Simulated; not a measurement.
## K2PbS2O8: Electrostatic potentials at the O nuclei

Cell: a Materials Project structure (computed, not necessarily an observed phase), taken as it stands.

Space group R-3m:H (No. 166); a = 5.5934, c = 21.2514 Å, γ = 120.00°.

| site | Wyckoff | site symmetry | x | y | z |
| --- | --- | --- | --- | --- | --- |
| K | 6c | 3m | 0.0000 | 0.0000 | 0.7963 |
| Pb | 3a | -3m | 0.0000 | 0.0000 | 0.0000 |
| S | 6c | 3m | 0.0000 | 0.0000 | 0.5991 |
| O6 | 18h | .m | 0.1458 | 0.2917 | 0.5749 |
| O11 | 6c | 3m | 0.0000 | 0.0000 | 0.3313 |

One atom of each set is listed; the run and its k-mesh use a cell of 13 atoms with edges of 7.79, 7.79, 7.79 Å.

All values are calculated (DFT, PBE, plane waves and PAW, scalar-relativistic, 420 eV cutoff, Γ-centred 5×5×5 k-points, Fermi–Dirac smearing 0.02 eV), not measured.

The potential at a nucleus is that of all electrons and the other nuclei. A higher potential binds the core electrons more strongly, so differences between sites of one element are the initial-state part of core-level shifts.

Task: Rank the O sites by the potential at the nucleus, lowest first, and give each against the lowest.
A. O6: 1 S at 1.50 Å; also 1 Pb at 2.67 Å, 3 K at 2.92–2.99 Å
B. O11: 1 S at 1.48 Å; also 1 K at 2.71 Å, 3 Pb at 3.23 Å

Result: B (0.00 V), A (0.23 V).

Run time: the run behind this (13 atoms in its input) took 24 s of wall time on one thread of Arm Neoverse V1. The command was `dft run input.yaml --threads 1 --pin off --max-ram 2560MiB --backend cpu --events-out ev --progress --plain --runs-dir out`. The host was shared, and the program was a development build.
